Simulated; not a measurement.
# NiI2 under changes of volume

One of the cells (28.618 Å³/atom); the others are scaled copies at fixed shape and fractional positions:

```
CELL_PARAMETERS angstrom
1.94600 1.12352 6.54467
-1.94600 1.12352 6.54467
0.00000 -2.24705 6.54467
ATOMIC_POSITIONS crystal
I 0.75000 0.75000 0.75000
I 0.25000 0.25000 0.25000
Ni 0.00000 0.00000 0.00000
```

* Program: an electronic-structure code
* Functional: PBE
* Potentials or basis: built-in PAW
* Cutoff: 420 eV (not typed: the program's choice for these potentials)
* k mesh: 8 × 8 × 8
* Occupations: fermi-dirac, width 0.05 eV
* Spin: collinear spin, ferromagnetic start
* Starting moments: [0.0, 0.0, 1.0] μB

```csv
volume (Å³/atom),energy over the lowest point (meV/atom),pressure (GPa),moment (μB per cell),largest force (eV/Å)
26.901,11.93,2.5,1.89,0.555
27.473,4.68,1.5,1.92,0.645
28.046,0.82,0.6,1.94,0.728
28.618,0.00,-0.2,1.96,0.803
29.191,?,?,?,?
29.763,6.32,-1.6,1.98,0.934
30.335,12.94,-2.2,1.99,0.990
```

What does the run at 29.191 Å³/atom give?

Energy over the lowest point 1.92 meV/atom; pressure -0.9 GPa; moment 1.97 μB per cell; largest force 0.872 eV/Å.

Worked out: A Birch-Murnaghan fit of order 3 (a polynomial in V^(-2/3)) to the other rows has its minimum at 28.49 Å³/atom with B0 = V·E''(V) = 39 GPa and B' = 4.2 at fixed shape and positions, which overstates the stiffness. It gives 1.93 meV/atom at 29.191 Å³/atom, against the run's 1.92, and -dE/dV = -0.9 GPa, against -0.9. A parabola through the other rows of the moment, of slope 0.0208 μB per Å³/atom there, gives 1.97 μB, against the run's 1.97.

Energies are extrapolated to zero smearing.

Time and hardware: 7 timed runs behind this (PBE single point; inputs of 3 atoms) needed 24 to 35 s of wall time each (median 25 s), on one thread of Intel Xeon at 2.3 GHz. Launch command: `dft run input.yaml --threads 1 --pin off --max-ram 3584MiB --backend cpu --events-out ev --progress --plain --runs-dir out`. The hosts were shared with other jobs. The program was a development build.
